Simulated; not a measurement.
All numbers below come from an electronic-structure code, DFT PBE, scalar-relativistic, plane waves, PAW.

Levels along Γ–Y–C0 | Σ0–Γ–Z–A0 | E0–T–Y | Γ–S–R–Z–T, in eV from the Fermi level, sorted by energy at each point. Points in fractions of the primitive reciprocal vectors: Γ (0.000 0.000 0.000), Y (-0.500 0.500 0.000), C0 (-0.271 0.729 0.000), Σ0 (0.271 0.271 0.000), Z (0.000 0.000 0.500), A0 (0.271 0.271 0.500), E0 (-0.271 0.729 0.500), T (-0.500 0.500 0.500), S (0.000 0.500 0.000), R (0.000 0.500 0.500).
```tsv
point	k (1/Å, with 2π)	band 41	band 42	band 43	band 44	band 45	band 46	band 47
Γ	0.000	-0.23	0.16	0.50	0.58	0.60	0.87	1.42
-	0.078	-0.28	0.17	0.51	0.58	0.61	0.87	1.38
-	0.155	-0.39	0.21	0.53	0.60	0.67	0.88	1.28
-	0.233	-0.54	0.32	0.58	0.64	0.80	0.89	1.16
-	0.310	-0.71	0.49	0.65	0.71	0.89	0.97	1.04
-	0.388	-0.86	0.71	0.72	0.81	0.88	0.95	1.15
-	0.466	-0.98	0.76	0.87	0.90	0.91	0.91	1.28
Y	0.543	-1.03	0.77	0.87	0.89	0.97	1.01	1.30
-	0.665	-1.01	0.46	0.77	0.81	0.97	1.04	1.04
-	0.787	-0.94	-0.05	0.44	0.52	0.55	0.73	1.01
-	0.909	-0.86	-0.54	0.00	0.03	0.14	0.62	0.72
-	1.030	-0.98	-0.85	-0.47	-0.34	-0.15	0.39	0.53
-	1.152	-1.05	-0.94	-0.85	-0.62	-0.26	0.11	0.49
-	1.274	-1.13	-1.06	-0.88	-0.79	-0.12	-0.08	0.41
C0	1.396	-1.28	-1.17	-0.78	-0.71	-0.17	0.10	0.29
Σ0	1.396	-1.28	-1.17	-0.78	-0.71	-0.17	0.10	0.29
-	1.540	-1.18	-1.02	-0.58	-0.56	-0.16	0.20	0.37
-	1.685	-0.92	-0.84	-0.63	-0.41	0.01	0.10	0.21
-	1.829	-0.84	-0.83	-0.57	-0.56	0.06	0.28	0.35
-	1.974	-0.72	-0.64	-0.56	-0.22	0.23	0.42	0.59
-	2.118	-0.20	-0.05	-0.05	0.02	0.37	0.55	0.64
-	2.262	-0.16	0.20	0.32	0.49	0.52	0.74	0.85
Γ	2.407	-0.23	0.16	0.50	0.58	0.60	0.87	1.42
-	2.457	-0.24	0.15	0.51	0.58	0.60	0.89	1.45
-	2.506	-0.24	0.10	0.53	0.59	0.63	0.94	1.38
-	2.556	-0.24	0.02	0.56	0.61	0.66	1.02	1.28
-	2.606	-0.25	-0.05	0.59	0.65	0.69	1.11	1.17
-	2.656	-0.25	-0.12	0.63	0.70	0.72	1.05	1.23
-	2.706	-0.24	-0.18	0.67	0.72	0.77	0.95	1.35
Z	2.755	-0.21	-0.21	0.70	0.70	0.85	0.85	1.47
-	2.900	-0.21	-0.21	0.68	0.68	0.73	0.73	1.05
-	3.044	-0.36	-0.36	0.33	0.33	0.46	0.46	0.84
-	3.189	-0.76	-0.76	-0.11	-0.11	0.08	0.08	1.08
-	3.333	-0.66	-0.66	-0.35	-0.35	-0.28	-0.28	1.24
-	3.478	-0.83	-0.83	-0.58	-0.58	-0.19	-0.19	1.40
-	3.622	-1.08	-1.08	-0.74	-0.74	-0.15	-0.15	1.39
A0	3.766	-1.22	-1.22	-0.77	-0.77	-0.24	-0.24	1.35
E0	3.766	-1.22	-1.22	-0.77	-0.77	-0.24	-0.24	1.35
-	3.888	-1.19	-1.19	-0.69	-0.69	-0.32	-0.32	1.36
-	4.010	-1.10	-1.10	-0.52	-0.52	-0.32	-0.32	1.35
-	4.132	-0.94	-0.94	-0.27	-0.27	-0.20	-0.20	1.32
-	4.253	-0.68	-0.68	-0.01	-0.01	0.15	0.15	1.36
-	4.375	-0.42	-0.42	0.31	0.31	0.59	0.59	1.41
-	4.497	-0.23	-0.23	0.63	0.63	0.95	0.95	1.38
T	4.619	-0.15	-0.15	0.80	0.80	1.02	1.02	1.48
-	4.668	-0.30	0.00	0.73	0.87	0.95	1.09	1.41
-	4.718	-0.43	0.16	0.69	0.90	0.95	1.17	1.32
-	4.768	-0.57	0.33	0.68	0.86	1.02	1.24	1.25
-	4.818	-0.70	0.49	0.70	0.85	1.07	1.15	1.30
-	4.868	-0.83	0.66	0.73	0.84	1.07	1.08	1.34
-	4.918	-0.95	0.76	0.81	0.86	1.00	1.05	1.32
Y	4.967	-1.03	0.77	0.87	0.89	0.97	1.01	1.30
Γ	4.967	-0.23	0.16	0.50	0.58	0.60	0.87	1.42
-	5.106	-0.18	0.20	0.35	0.48	0.57	0.69	0.97
-	5.245	-0.10	-0.08	0.03	0.05	0.34	0.40	0.97
-	5.383	-0.62	-0.52	-0.49	-0.11	0.01	0.38	0.81
-	5.522	-0.89	-0.88	-0.69	-0.49	0.04	0.24	0.53
-	5.660	-1.01	-0.80	-0.77	-0.54	0.01	0.03	0.54
-	5.799	-1.10	-1.03	-0.72	-0.52	-0.15	-0.06	0.46
S	5.938	-1.15	-1.13	-0.75	-0.53	-0.18	-0.10	0.44
-	5.988	-1.17	-1.08	-0.77	-0.52	-0.20	-0.09	0.46
-	6.037	-1.19	-1.01	-0.80	-0.47	-0.26	-0.08	0.52
-	6.087	-1.22	-0.93	-0.86	-0.41	-0.33	-0.07	0.61
-	6.137	-1.25	-0.94	-0.85	-0.41	-0.35	-0.07	0.74
-	6.187	-1.27	-1.02	-0.78	-0.49	-0.28	-0.09	0.89
-	6.237	-1.29	-1.12	-0.71	-0.57	-0.21	-0.12	1.07
R	6.287	-1.22	-1.22	-0.64	-0.64	-0.16	-0.16	1.25
-	6.425	-1.14	-1.14	-0.58	-0.58	-0.20	-0.20	1.29
-	6.564	-0.93	-0.93	-0.45	-0.45	-0.28	-0.28	1.35
-	6.702	-0.74	-0.74	-0.42	-0.42	-0.16	-0.16	1.29
-	6.841	-0.70	-0.70	-0.12	-0.12	0.17	0.17	1.14
-	6.980	-0.35	-0.35	0.33	0.33	0.52	0.52	0.93
-	7.118	-0.22	-0.22	0.68	0.68	0.74	0.74	1.12
Z	7.257	-0.21	-0.21	0.70	0.70	0.85	0.85	1.47
-	7.335	-0.23	-0.23	0.72	0.72	0.85	0.85	1.48
-	7.412	-0.24	-0.24	0.76	0.76	0.86	0.86	1.51
-	7.490	-0.22	-0.22	0.80	0.80	0.89	0.89	1.53
-	7.567	-0.19	-0.19	0.82	0.82	0.92	0.92	1.52
-	7.645	-0.16	-0.16	0.82	0.82	0.97	0.97	1.51
-	7.723	-0.15	-0.15	0.80	0.80	1.00	1.00	1.49
T	7.800	-0.15	-0.15	0.80	0.80	1.02	1.02	1.48
```

The cell has space group Cmcm, 10 atoms and 88 electrons in the valence of the PAW potentials, and holds 3 elements, among them N; it is relaxed at this level.

Cutoff 420 eV, k mesh 12×12×4. No spin polarisation.

Task: Which material gives these bands?

Result: Zr$_{3}$AlN, conventional cell a = 3.372 Å, b = 11.562 Å, c = 9.010 Å, α = 90.00°, β = 90.00°, γ = 90.00°. Other compounds weren't ruled out.

It was relaxed from a Materials Project cell.

Wall times with 10 atoms in the input, where recorded: PBE single point, 4.1 min; PBE cell relaxation, 4.2 min. They ran on one thread of Intel Xeon Platinum 8488C (Sapphire Rapids). Launch command: `dft run input.yaml --threads 1 --pin off --max-ram 2560MiB --backend cpu --events-out ev --progress --plain --runs-dir out`. This isn't a like-for-like benchmark. The hosts were shared with other jobs. The program was a development build.
